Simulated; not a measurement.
## Sensitivity of the gradients in PbCN₂ to the input

Cell: a computed structure from the Materials Project (it need not be an observed phase).

```yaml
crystal:
  lattice:
    - [5.54374, 0.00000, 0.00000]
    - [0.00000, 3.86142, 0.00000]
    - [0.00000, 0.00000, 12.01411]
  atoms:
    - { symbol: Pb, position: [0.88654, 0.25000, 0.13419] }
    - { symbol: Pb, position: [0.11346, 0.75000, 0.86581] }
    - { symbol: Pb, position: [0.38654, 0.25000, 0.36581] }
    - { symbol: Pb, position: [0.61346, 0.75000, 0.63419] }
    - { symbol: C, position: [0.61863, 0.25000, 0.90054] }
    - { symbol: C, position: [0.38137, 0.75000, 0.09946] }
    - { symbol: C, position: [0.11863, 0.25000, 0.59946] }
    - { symbol: C, position: [0.88137, 0.75000, 0.40054] }
    - { symbol: N, position: [0.67377, 0.75000, 0.43987] }
    - { symbol: N, position: [0.32623, 0.25000, 0.56013] }
    - { symbol: N, position: [0.17377, 0.75000, 0.06013] }
    - { symbol: N, position: [0.82623, 0.25000, 0.93987] }
    - { symbol: N, position: [0.08022, 0.75000, 0.35734] }
    - { symbol: N, position: [0.91978, 0.25000, 0.64266] }
    - { symbol: N, position: [0.58022, 0.75000, 0.14266] }
    - { symbol: N, position: [0.41978, 0.25000, 0.85734] }
```

Atoms are numbered from 1 in the order listed; like atoms form one site, named after its first atom.

Reference run. Level of theory: DFT, PBE, plane waves and PAW, scalar-relativistic, 420 eV cutoff, Γ-centred 5×7×3 k-points, Fermi–Dirac smearing 0.02 eV.

Task: The input is changed as follows: `scf.lower_state_search`: not typed → off; `kpoints.mp_grid.grid`: [5, 7, 3] → [2, 4, 2]. What happens to V_zz (10²¹ V/m²) and η?

Result: 

| site | atom | V_zz reference | η reference | V_zz changed | η changed |
| --- | --- | --- | --- | --- | --- |
| Pb | 1 | -22.0 | 0.12 | -23.6 | 0.27 |
| C | 5 | -3.33 | 0.01 | -3.38 | 0.06 |
| N9 | 9 | 1.58 | 0.41 | 1.70 | 0.58 |
| N13 | 13 | -0.46 | 0.65 | -0.46 | 0.24 |

The largest change of V_zz is on Pb, from -22.0 to -23.6. In per cent, |V_zz| changes by +7 on Pb, +1 on C, +7 on N (all sites that start above 0.5). Where |V_zz| stays above 0.1, η moves most on N13, from 0.65 to 0.24. SCF iterations: 7 and 6. In the changed run the k-mesh is coarser than the standard one, so its values aren't converged ones.

On the reference run: The largest force is 0.4 eV/Å, so the atoms aren't at the calculated equilibrium and relaxing them would move these values. Spin–orbit coupling is left out, which by the program's warning shifts gradients at and beside heavy atoms such as Pb by some per cent, and by up to a factor of two.

Of two timed runs behind this (inputs of 16 atoms), the shorter needed 11 s of wall time and the longer 20 s, on one thread of Intel Xeon 6975P-C (Granite Rapids). Launch command: `dft run input.yaml --threads 1 --pin off --max-ram 3072MiB --backend cpu --events-out ev --progress --plain --runs-dir out`. The hosts were shared with other jobs. The program was a development build.
